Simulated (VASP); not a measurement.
# Density of states: plane-wave cutoff (eV) in 6 materials

VASP 6.6.1, density of states. Wanted: density of states by 0.5 eV bins within 4 %.

Each entry is the loosest tested value from which on all tighter ones lie within half of the tolerance of the tightest run of that material's series.

| Material | Functional | Plane-wave cutoff (eV) |
|---|---|---|
| BeSe (F-43m) | RPBE | 250 |
| SnO₂ (R-3m) | AM05 | 400 |
| Al₂O₃ (R-3c) | RPBE | 400 |
| BN (P6_3/mmc) | RPBE | 400 |
| BN (P6_3mc) | PBE | 460 |
| BN (F-43m) | PBE | 460 |

## The tuned input of one series: Al₂O₃ (R-3c), density of states

RPBE; PAW potentials Al, O (PBE set).

INCAR.step1:
```
SYSTEM = Al2O3
  GGA = RP
  ISMEAR = 0
  SIGMA = 0.03
  LWAVE = .False.
  LCHARG = .True.
  NBANDS = 56
  PREC = Normal
  LASPH = .True.
  LREAL = .False.
  ALGO = Normal
  EDIFF = 0.001
  NELM = 120
  GGA_COMPAT = .False.
  ENCUT = 400
  EFERMI = MIDGAP
  KPAR = 8
```

INCAR.step2, as INCAR.step1 but for:
```
- ISMEAR = 0
- SIGMA = 0.03
- LCHARG = .True.
+ ISMEAR = -5
+ LCHARG = .False.
+ NEDOS = 1001
+ LORBIT = 11
+ EMIN = -7.5708
+ EMAX = 17.4292
+ ICHARG = 11
```

KPOINTS.step1:
```
k-points
0
Gamma
  6 6 6
```

KPOINTS.step2:
```
Automatic mesh
0
Gamma
  11 11 11
  0 0 0
```

POSCAR:
```
Al2O3
1.0
    2.3802500000      1.3742379782      4.3318666667
   -2.3802500000      1.3742379782      4.3318666667
    0.0000000000     -2.7484759565      4.3318666667
Al O
4 6
Direct
    0.8521600000      0.8521600000      0.8521600000
    0.6478400000      0.6478400000      0.6478400000
    0.1478400000      0.1478400000      0.1478400000
    0.3521600000      0.3521600000      0.3521600000
    0.0566800000      0.7500000000      0.4433200000
    0.7500000000      0.4433200000      0.0566800000
    0.4433200000      0.0566800000      0.7500000000
    0.9433200000      0.2500000000      0.5566800000
    0.2500000000      0.5566800000      0.9433200000
    0.5566800000      0.9433200000      0.2500000000
```

Commands (each step's output is kept before the next begins):
```
cat potpaw_PBE.64/Al/POTCAR potpaw_PBE.64/O/POTCAR > POTCAR
cp INCAR.step1 INCAR
cp KPOINTS.step1 KPOINTS
mpirun -np 8 vasp_std > vasp.out
cp INCAR.step2 INCAR
cp KPOINTS.step2 KPOINTS
mpirun -np 8 vasp_std > vasp.out
```

Wall time of the runs: RPBE relaxation (3 runs, 2 to 10 atoms), 5.4 to 37 min each on 1 to 8 MPI ranks; PBE relaxation (2 runs, 2 to 4 atoms), 11 to 14 min each on 1 to 2 MPI ranks; AM05 relaxation (3 atoms), 24 min on 8 MPI ranks. They ran on various AMD EPYC and Intel Xeon processors. Each time covers all that its run computed. The hosts were shared, so the times are rough.
